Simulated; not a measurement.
The calculation used DFT PBE, scalar-relativistic, plane waves, PAW. All cells share a 420 eV cutoff and Γ-centred k meshes spaced at most about 0.3 Å⁻¹ (2π included). No spin polarisation.

Temperature and zero-point effects are left out.

Compare these two cells of MgI₂, each relaxed at this level.

A.

```
Mg I
1.0
     4.39832    0.00000    0.00000
     0.00000    4.39832    0.00000
     0.00000    0.00000    7.35030
Mg I
1 2
Direct
  0.00000 0.00000 0.50000
  0.00000 0.50000 0.27106
  0.50000 0.00000 0.72894
```

B.

```
Mg I
1.0
     2.10419    1.21486    7.87065
    -2.10419    1.21486    7.87065
     0.00000   -2.42971    7.87065
Mg I
1 2
Direct
  0.00000 0.00000 0.00000
  0.73748 0.73748 0.73748
  0.26252 0.26252 0.26252
```

Problem. Which form is favoured at zero pressure, and by what margin per atom?

Solution. B is lower, by 40 meV/atom. A has space group P-4m2 (No. 115), 47.4 Å³/atom and a gap of 3.28 eV on its mesh; B has the cadmium chloride type, space group R-3m (No. 166), 40.2 Å³/atom and a gap of 3.54 eV. Counting I atoms around Mg (those within 1.25 times the shortest such distance or 1.15 times the sum of covalent radii), A has Mg 4 and B has Mg 6. In A, Mg has 4 I at 2.77 Å; around I lie 2 Mg at 2.77 Å. In B, Mg has 6 I at 2.95 Å; I is surrounded by 3 Mg at 2.95 Å. Origin: A, invented, then shaken at random and relaxed again; B, invented. Shaken at random and relaxed again, A came back. The lowest form computed isn't among them: it has the cadmium iodide type, space group P-3m1 (No. 164), 40.2 Å³/atom, is reached from a measured cell (COD) and lies under 1 meV/atom below the best shown. Checks on A: phonons real on a 2×2×1 q mesh, imaginary between its points (to 15i cm⁻¹, which can come from the interpolation).

Weakly bound directions are ill-defined at this level, which has no dispersion term (P-4m2, R-3m), and this can change margins and order among such cells. These runs have no spin–orbit coupling, which can matter for I. Kohn–Sham gaps at this level usually fall short of measured ones. The missing spin–orbit coupling can work the other way here. Cells without such a test can be saddle points. Some candidate types were left out of the draw beforehand, so a known form may be missing.
